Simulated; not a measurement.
**HfSiO4: Se on an O site**

Level of theory: PBE, no spin polarisation, scalar-relativistic; plane waves to 420 eV (PAW set soft_2), k-mesh 2×2×2.

The relaxed host crystal (Kohn–Sham gap 5.31 eV):

```xyz
12
Lattice="-3.3225 3.3225 3.0075 3.3225 -3.3225 3.0075 3.3225 3.3225 -3.0075" Properties=species:S:1:pos:R:3 pbc="T T T"
Hf    0.0000    0.0000    0.0000
Hf    0.0000    3.3225    1.5037
Si    3.3225    0.0000    1.5037
Si    0.0000    0.0000    3.0075
O     3.3225    2.0984   -1.0891
O     4.5465    0.0000    0.4147
O     2.0984    0.0000    0.4147
O     0.0000    1.2241    1.9184
O     2.0984    3.3225    1.0891
O     3.3225    1.2241    2.5928
O     3.3225   -1.2241    2.5928
O     1.2241    0.0000    4.0965
```

Supercell of 36 atoms, rows of the matrix [[-1,0,-1],[0,1,1],[2,1,0]] times the cell vectors; Se on an O site at (0.135, 0.319, 0.816) in fractions of the cell above. Atoms are relaxed at the host's cell.

Distances from the Se atom (Å), by shell of the perfect crystal:

| shell | perfect crystal | relaxed, charge 0 |
| --- | --- | --- |
| 1 Si | 1.64 | 2.08 |
| 1 Hf | 2.14 | 2.35 |
| 1 Hf | 2.28 | 2.58 |
| 2 O | 2.47 (2.45 to 2.49) | 2.64 (2.57 to 2.72) |

```tsv
charge	gap of the cell on the mesh (eV)	carriers
0	3.73	none in the bands
```

On this mesh the host's own supercell has a gap of 5.32 eV.

Formation energy of the neutral defect: 7.65 eV, taking atoms from and to the elements' standard states (no corrections for gases), so it belongs to those chemical potentials alone.

Relaxed cell at charge 0:

```
HfSiO4 Se_O charge 0
1.0
     0.0000   -6.6449    0.0000
     6.6449    0.0000    0.0000
    -3.3225    3.3225    9.0224
Hf Si Se O
6 6 1 23
Direct
  0.0073 0.0000 0.9999
  0.6620 0.6707 0.3414
  0.3317 0.3265 0.6529
  0.5818 0.0835 0.1670
  0.2453 0.7491 0.4983
  0.9439 0.4080 0.8161
  0.0822 0.5830 0.1660
  0.7519 0.2473 0.4945
  0.4187 0.9149 0.8298
  0.1634 0.1644 0.3288
  0.8383 0.8333 0.6666
  0.4547 0.5138 0.0277
  0.6501 0.4498 0.8996
  0.2938 0.1071 0.2142
  0.9545 0.7709 0.5418
  0.0546 0.7150 0.0518
  0.6983 0.3743 0.3790
  0.3494 0.0366 0.7071
  0.0546 0.3368 0.0518
  0.6983 0.0046 0.3790
  0.3494 0.6704 0.7071
  0.9195 0.1041 0.2082
  0.5910 0.7752 0.5504
  0.2532 0.4378 0.8756
  0.5205 0.3807 0.1378
  0.2233 0.0399 0.4490
  0.9064 0.7081 0.7847
  0.9423 0.6385 0.2771
  0.6267 0.3058 0.6117
  0.2988 0.9765 0.9530
  0.3216 0.6491 0.2983
  0.9986 0.3056 0.6112
  0.6640 0.9757 0.9514
  0.2233 0.4090 0.4490
  0.9064 0.0766 0.7847
  0.5205 0.7571 0.1378
```

Caveats: semilocal functionals make gaps too small, which shifts levels too; small supercell, so energies and levels can be off by tenths of an eV; the atoms kept the symmetry of the start, so a distorted state could lie lower.

Selenium is isovalent with oxygen, so the neutral substitution leaves no carriers in the bands, but it fits poorly into the oxygen site. The Si neighbour moves out most, from 1.64 to 2.08 Å, and the two Hf neighbours also recede. Even so, all three cation contacts stay shorter than is usual for Si–Se and Hf–Se bonds, so the surrounding lattice still compresses the larger anion. This strain, together with the replacement of strong, polar Si–O and Hf–O bonds by weaker bonds to selenium, accounts for the high formation energy of 7.65 eV. Oxygen-poorer conditions would lower that cost at a fixed selenium chemical potential.

The gap narrows from 5.32 to 3.73 eV, probably because filled Se 4p states, higher in energy than O 2p, lie above the host valence band. A lowered empty state with Si–Se antibonding character could also contribute, and the gap alone can't separate the two. Whether selenium traps a hole remains open without a calculation of the positive charge state.

Run times: 5 of the runs behind this (inputs of 12 to 36 atoms) needed 5.1 to 58 s of wall time each (median 11 s), on 8 threads of Arm Neoverse V1. Among them: PBE single point (36 atoms), 5.1 s; PBE cell relaxation (2 runs, 12 atoms), 6.7 to 13 s each; PBE relaxation (36 atoms), 58 s. Launch command: `dft run input.yaml --threads 8 --pin off --max-ram 16384MiB --backend cpu --events-out ev --progress --plain --runs-dir out`. The times give a sense of scale, and aren't a controlled comparison. The machines were shared, so the times are rough. The program was a development build.
